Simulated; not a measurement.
## Choice of functional: Pb

```xyz
1
Lattice="0.0000 2.4948 2.4948 2.4948 0.0000 2.4948 2.4948 2.4948 0.0000" Properties=species:S:1:pos:R:3 pbc="T T T"
Pb    0.0000    0.0000    0.0000
```

The cell is the one relaxed in the Materials Project (mp-20483), not relaxed further here; entries there can be hypothetical.

Spin–orbit coupling is left out, though it moves levels of the heavy atoms by tenths of an eV or more.

One fixed cell is solved with several functionals by LAPW (all electrons), scalar-relativistically. A positive pressure means that the functional wants a larger cell.

Sampling and basis: a Γ-centred 13×13×13 k mesh, Fermi–Dirac smearing of 0.05 eV, basis error target 1 meV/atom, no spin polarisation.

Order the settings by the pressure that they give at this fixed cell, lowest first.
A. r²SCAN
B. LDA
C. PBEsol
D. PBE

B (-2.92 GPa), C (-1.46 GPa), A (0.12 GPa), D (1.29 GPa).

| setting | P (GPa) | lowest level at Γ above −25 eV, from the valence-band top or, without a gap, the Fermi level (eV) |
| --- | --- | --- |
| LDA | -2.92 | -17.00 |
| PBEsol | -1.46 | -17.05 |
| r²SCAN | 0.12 | -17.84 |
| PBE | 1.29 | -17.13 |

Time and hardware: 4 timed runs behind this needed 8.9 to 12 s of wall time each, on one thread of Arm Neoverse V1 (where recorded). Launch command of the longest: `dft run input.yaml --threads 1 --pin off --max-ram 2048MiB --backend cpu --events-out ev --progress --plain --runs-dir out`. Some hosts were shared, and the program was a development build.
